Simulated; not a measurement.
Clean, relaxed (001) surface of Mo$_{2}$N, space group I4_1/amd (No. 141) (top face towards +c; atoms held fixed, by place in the list: 1, 2, 3, 4, 5, 6):

```xyz
12
Lattice="4.2534 0.0000 0.0000 0.0000 4.2534 0.0000 0.0000 0.0000 23.1936" Properties=species:S:1:pos:R:3 pbc="T T T"
Mo    2.1267    2.1267    8.5000
N     2.1267    0.0000    8.5858
Mo    0.0000    0.0000    8.6715
Mo    0.0000    2.1267   10.5074
N     2.1267    2.1267   10.5931
Mo    2.1267    0.0000   10.6789
Mo    0.0000    0.0000   12.7324
N     0.0000    2.1267   12.6277
Mo    2.1267    2.1267   12.8418
Mo    2.1267    0.0000   14.5257
N     0.0000    0.0000   14.9245
Mo    0.0000    2.1267   14.6274
```

Level of theory: DFT PBE, scalar-relativistic, plane waves, PAW. Plane waves to 420 eV, a k mesh through Γ of 7×7×1 on the computed 12-atom cell and Gaussian smearing (0.10 eV); no spin polarisation. The cell repeats along c with a dipole correction in the vacuum.

I (atom) is put at the hollow (Mo-Mo) at (0.25, 0.25) site, one adsorbate per 18.1 Å², and relaxed. E_ads counts from the clean slab and the free adsorbate (spin-polarised where it has unpaired electrons); negative means bound. Heights count from the highest slab atom after relaxation. Bonded neighbours lie within 1.25 times the sum of covalent radii (1.35 for H) and, on that scale, within 12 % of the closest. With the adsorbate the cell is lengthened along c to keep the vacuum.

Q: How strongly does it bind, and where does its anchoring atom end?

A: -3.15 eV; at (0.50, 0.43), 3 bonded neighbours (Mo).

Q: How high does its anchoring atom sit over the highest slab atom, and what is the shortest contact with the surface?

A: 2.02 Å; I–Mo 2.92 Å.

Q: The clean face has a work function of 3.81 eV. How does the adsorbate change it?

A: By +0.21 eV.

Each end is the local minimum or symmetric point that its start leads to. The slab is only 6.2 Å thick, so the energies aren't converged with thickness.

Spin polarisation was left out, and a magnetic state may lie lower.

Wall-clock times, where recorded: PBE cell relaxation (6 atoms), 4.3 min on one thread; PBE relaxation (3 runs, 12 to 13 atoms), 3.7 to 12 min each on 2 threads; PBE single point, 6.2 min on one thread. They ran on Arm Neoverse V1 or Arm Neoverse V2 (where recorded). Launch command of the longest: `dft run input.yaml --threads 2 --pin off --max-ram 5120MiB --backend cpu --events-out ev --progress --plain --runs-dir out`. This isn't a like-for-like benchmark. Some hosts were shared, and the program was a development build.
